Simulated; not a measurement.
Runs of the program on CrTe2. The structure is trigonal, space group P-3m1 (No. 164). Conventional cell: a = 3.863 Å, b = 3.863 Å, c = 6.200 Å, α = 90.00°, β = 90.00°, γ = 120.00°. Te (site symmetry 3m) has 3 Cr at 2.71 Å as nearest neighbours. Cr (site symmetry -3m) has 6 Te at 2.71 Å as nearest neighbours. The cell is a database's computed one.

| fixed moment (μB) | k mesh | pressure (GPa) | moment (μB) | largest force (eV/Å) |
| --- | --- | --- | --- | --- |
| 2.2 | 7 × 7 × 4 | -4.0 | 2.20 | (a) |
| 3.8 | 7 × 7 × 4 | -1.5 | 3.80 | (b) |
| - | 8 × 8 × 5 | -3.8 | 2.52 | 0.24 |
| 1.5 | 7 × 7 × 4 | -5.5 | 1.50 | 0.24 |
| 6.0 | 7 × 7 × 4 | 5.7 | 6.00 | 1.11 |

Alike in all rows: task single point; level PBEsol; potentials or basis built-in PAW; spin collinear, ferromagnetic start; cell as given; cutoff (eV) 420; smearing fermi-dirac 0.05 eV.

Fill in the values left out.

(a) 0.19; (b) 0.22.

Caveats: this functional lacks dispersion, which binds the layers, so the pressure and a relaxed spacing across them are unreliable; a cell with one magnetic atom can't hold antiferromagnetic order, which such compounds often take; the PAW data sets come from PBE, with cores solved anew for the run's functional, which leaves a small shift of forces and pressure; the total moment is fixed, so each spin has its own Fermi level (some runs); the thresholds are loose for stress (some runs); forces of over 1 eV/Å show positions far from the minimum, so gaps and moduli don't describe the material at rest (some runs).

Run times: 5 timed runs behind this (PBEsol single point; inputs of 3 atoms) took 4.6 to 9.7 s of wall time each (median 7.6 s), on 2 threads of Arm Neoverse V2. Launch command: `dft run input.yaml --threads 2 --pin off --max-ram 5632MiB --backend cpu --events-out ev --progress --plain --runs-dir out`. The hosts were shared with other jobs. The program was a development build.
